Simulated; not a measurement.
An 8-atom cell of CaZrF6 (Fm-3m) from a materials database, relaxed with r2SCAN. The symmetry is Fm-3m (No. 225, cubic); conventional cell a = 8.532 Å, 19.41 Å³ an atom. Around Ca lie 6 F at 2.25 Å; around Zr lie 6 F at 2.01 Å; around F lie 1 Zr at 2.01 Å and 1 Ca at 2.25 Å.

4 runs of a plane-wave code on this cell differ in the functional (and in the settings that go with it). Levels are in eV from each run's valence top; v1 is the last filled band, c1 the first empty one.

Run A, mean stress -3.3 GPa (compression positive):
```tsv
point	v4	v3	v2	v1	c1	c2
X	-0.49	-0.49	-0.49	0.00	6.95	7.23
U	-0.49	-0.39	-0.32	-0.08	7.05	7.20
L	-0.36	-0.21	-0.21	-0.15	7.12	7.17
W	-0.61	-0.49	-0.17	-0.17	7.13	7.13
Γ	-0.50	0.00	0.00	0.00	6.91	6.91
```

Run B, mean stress -0.1 GPa (compression positive):
```tsv
point	v4	v3	v2	v1	c1	c2
X	-0.48	-0.48	-0.48	0.00	10.09	10.34
U	-0.50	-0.38	-0.32	-0.08	10.18	10.31
L	-0.37	-0.21	-0.21	-0.15	10.24	10.29
W	-0.61	-0.48	-0.17	-0.17	10.25	10.25
Γ	-0.48	0.00	0.00	0.00	10.06	10.06
```

Run C, mean stress -0.1 GPa (compression positive):
```tsv
point	v4	v3	v2	v1	c1	c2
X	-0.49	-0.48	-0.48	0.00	9.29	9.54
U	-0.50	-0.38	-0.32	-0.08	9.38	9.51
L	-0.37	-0.21	-0.21	-0.15	9.44	9.49
W	-0.61	-0.48	-0.17	-0.17	9.45	9.45
Γ	-0.49	0.00	0.00	0.00	9.26	9.26
```

Run D, mean stress -1.8 GPa (compression positive):
```tsv
point	v4	v3	v2	v1	c1	c2
X	-0.49	-0.48	-0.48	0.00	13.37	13.62
U	-0.51	-0.38	-0.32	-0.08	13.46	13.59
L	-0.39	-0.22	-0.22	-0.16	13.51	13.57
W	-0.61	-0.49	-0.17	-0.17	13.53	13.53
Γ	-0.47	0.00	0.00	0.00	13.33	13.33
```

Q: Match the runs to LDA, HSE06, DDH-PBE0, PBE0.

A: A is LDA, B is PBE0, C is HSE06, D is DDH-PBE0. In order of the gap: LDA 6.91, HSE06 9.26, PBE0 10.06, DDH-PBE0 13.33 eV.

The values are computed, spin-unpolarised, and not measurements.

The program warns that its thresholds are loose for a hybrid's stress.

The meshes of the hybrids are coarse, so their gaps aren't converged to the digits shown.

Timing: 8 timed runs behind this (inputs of 8 atoms) took 1.1 to 50 s of wall time each (median 6.5 s), on 4 threads of Intel Xeon 6975P-C (Granite Rapids). Of these: LDA single point, 1.1 s; PBE band structure, 1.8 s; PBE relaxation, 4.3 s; r2SCAN relaxation, 7.9 s; HSE06 single point, 41 s; PBE0 single point, 41 s. Launch command: `dft run input.yaml --threads 4 --pin off --max-ram 7372MiB --backend cpu --events-out ev --progress --plain --runs-dir out`. The times give a sense of scale, and aren't a controlled comparison. The hosts were shared, so the times are rough. The program was a development build.
